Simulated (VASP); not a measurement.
Set up this calculation in VASP 6.6.1, as the native input.

```
Task                   : electric field gradients
Functional             : LDA
Potentials or basis    : VASP PAW LDA potentials, release 64 (In_d, As)
Cutoff                 : 520 eV
k mesh                 : 7 × 7 × 4
Occupations            : gaussian, width 0.02 eV
Spin                   : no spin polarisation
Further INCAR settings : ALGO = Normal; EDIFF = 1e-08
```

The structure of InAs lies in POSCAR:

```
InAs
1.0
    4.3113997005      0.0000000000      0.0000000000
   -2.1556998503      3.7337816665      0.0000000000
    0.0000000000      0.0000000000      7.0887855800
In As
2 2
Direct
    0.3333333333      0.6666666667      0.0005881400
    0.6666666667      0.3333333333      0.5005881400
    0.3333333333      0.6666666667      0.3749118600
    0.6666666667      0.3333333333      0.8749118600
```

Measurements of this composition are mostly on another form, of space group No. 216.

The input as run:

INCAR

```
SYSTEM = InAs
ALGO = Normal ; EDIFF = 1E-8
ENCUT = 520 ; GGA = CA
ISIF = 2 ; ISMEAR = 0
LASPH = .True. ; LCHARG = .False.
LEFG = .True. ; LREAL = .False.
LWAVE = .False. ; NELM = 100
PREC = Accurate ; SIGMA = 0.02
```

KPOINTS

```
k-points
0
Gamma
  7 7 4
  0 0 0
```

Potentials or basis: VASP PAW LDA potentials, release 64 (In_d, As).

Launch:

```sh
$ cat potpaw_LDA.64/In_d/POTCAR potpaw_LDA.64/As/POTCAR > POTCAR
$ mpirun -np 1 vasp_std > vasp.out
```

It gave:

* Pressure: -2.2 GPa
* Band gap on the k mesh: none (metal or under the smearing width)

Caveat: this crystal is a semiconductor, whose small gap the functional closes, so the metal is an error of the method.

Run time: 32 s on 1 thread of Intel(R) Xeon(R) 6975P-C (Granite Rapids) (shared host), peak memory 0.22 GiB.
